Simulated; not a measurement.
The system is Ga2O3.

```
Ga O
1.0
     2.49125    1.43832    4.47767
    -2.49125    1.43832    4.47767
     0.00000   -2.87665    4.47767
Ga O
4 6
Cartesian
  -0.1133 -0.2406 5.0799
  -0.1917 0.0868 2.0298
  -0.0264 0.1613 8.6532
  -0.1216 -0.0812 11.3591
  -0.9106 1.4238 7.9220
  -0.6266 -1.3817 7.7772
  1.9229 0.0227 7.7991
  1.2094 -1.4858 5.6112
  0.8079 1.6047 5.3905
  -1.9499 -0.1102 5.5432
```

The cell isn't the ideal one: all atoms moved at random, sigma 0.15 Å a component.

```yaml
Program: an electronic-structure code
Task: relaxation of cell and atoms
Functional: PBE
Dispersion: D3(BJ)-ATM
Potentials_or_basis: built-in PAW
Cutoff: "420 eV (not typed: the program's choice for these potentials)"
k_mesh: 7 × 7 × 7
Occupations: fermi-dirac, width 0.05 eV
Spin: no spin polarisation
```

At the start: volume 9.63 Å³/atom.

Q: Where does the relaxation end?

A: It ends after 9 steps and the volume is 9.91 Å³/atom (+3.0 %); space group R-3c (No. 167, to 0.05 Å).

The path:
```tsv
step	energy change (eV)	largest force (eV/Å)	volume (Å³)
1	0.0000	6.7213	96.27
2	-2.4229	3.7148	100.03
3	-3.4916	1.1067	97.69
4	-3.6282	0.0658	99.10
5	-3.6301	0.0067	99.00
6	-3.6301	0.0009	99.01
7	-3.6471	0.0019	99.01
8	-3.6465	0.0012	99.14
9	-3.6471	0.0011	99.14
```

Final structure:
```
Ga O
1.0
     2.51778    1.45364    4.51446
    -2.51784    1.45364    4.51450
    -0.00003   -2.90732    4.51449
Ga O
4 6
Direct
  0.35589 0.35589 0.35589
  0.14411 0.14411 0.14411
  0.64411 0.64411 0.64411
  0.85589 0.85589 0.85589
  0.55318 0.94682 0.25001
  0.25000 0.55318 0.94682
  0.94682 0.25000 0.55318
  0.44683 0.05318 0.75000
  0.75000 0.44682 0.05318
  0.05317 0.75000 0.44683
```

Caveat: the plane-wave basis is chosen anew once the cell has moved, so the energies of steps on either side of that aren't comparable; the pressure holds a Pulay correction of +0.8 GPa for the finite cutoff.

Time and hardware: the run behind this (10 atoms in its input) took 1.9 min (wall time) on 4 threads of Intel Xeon 6975P-C (Granite Rapids), with a peak memory of 0.95 GiB. Command: `dft run input.yaml --threads 4 --pin off --max-ram 11264MiB --backend cpu --events-out ev --progress --plain --runs-dir out`. The host was shared, and the program was a development build.
